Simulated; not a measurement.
YGe2 under changes of volume

One of the cells (22.148 Å³/atom); the others are scaled copies at fixed shape and fractional positions:

```
Y Ge
1.0
    -1.99752    1.99752    8.32611
     1.99752   -1.99752    8.32611
     1.99752    1.99752   -8.32611
Y Ge
2 4
Direct
  0.25000 0.75000 0.50000
  0.50000 0.50000 0.00000
  0.92201 0.92201 0.00000
  0.67201 0.17201 0.50000
  0.07799 0.07799 0.00000
  0.82799 0.32799 0.50000
```

The cell comes from a database or a generator and needn't be the stable form of this composition.

| Property | Result |
| --- | --- |
| Program | unnamed code |
| Functional | PBE |
| Potentials or basis | built-in PAW |
| Cutoff | 420 eV (not typed: the program's choice for these potentials) |
| k mesh | 9 × 9 × 9 |
| Occupations | fermi-dirac, width 0.05 eV |
| Spin | no spin polarisation |

```csv
volume (Å³/atom),energy over the lowest point (meV/atom),pressure (GPa),largest force (eV/Å)
20.819,17.06,4.6,0.055
21.262,?,?,?
21.705,1.30,1.2,0.002
22.148,0.00,-0.2,0.028
22.591,2.49,-1.5,0.052
23.034,8.40,-2.7,0.073
23.477,17.40,-3.8,0.093
```

Task: What does the run at 21.262 Å³/atom give?

Result: Energy over the lowest point 6.82 meV/atom; pressure 2.8 GPa; largest force 0.026 eV/Å.

Worked out: A Birch-Murnaghan fit of order 3 (a polynomial in V^(-2/3)) to the other rows has its minimum at 22.07 Å³/atom with B0 = V·E''(V) = 70 GPa and B' = 4.2 at fixed shape and positions, which overstates the stiffness. It gives 6.83 meV/atom at 21.262 Å³/atom, against the run's 6.82, and -dE/dV = 2.8 GPa, against 2.8.

Energies are extrapolated to zero smearing.

Cost: 7 timed runs behind this (PBE single point; inputs of 6 atoms) needed 9.9 to 17 s of wall time each (median 10 s), on 2 threads of Arm Neoverse V2. Launch command: `dft run input.yaml --threads 2 --pin off --max-ram 5120MiB --backend cpu --events-out ev --progress --plain --runs-dir out`. The hosts were shared, so the times are rough. The program was a development build.
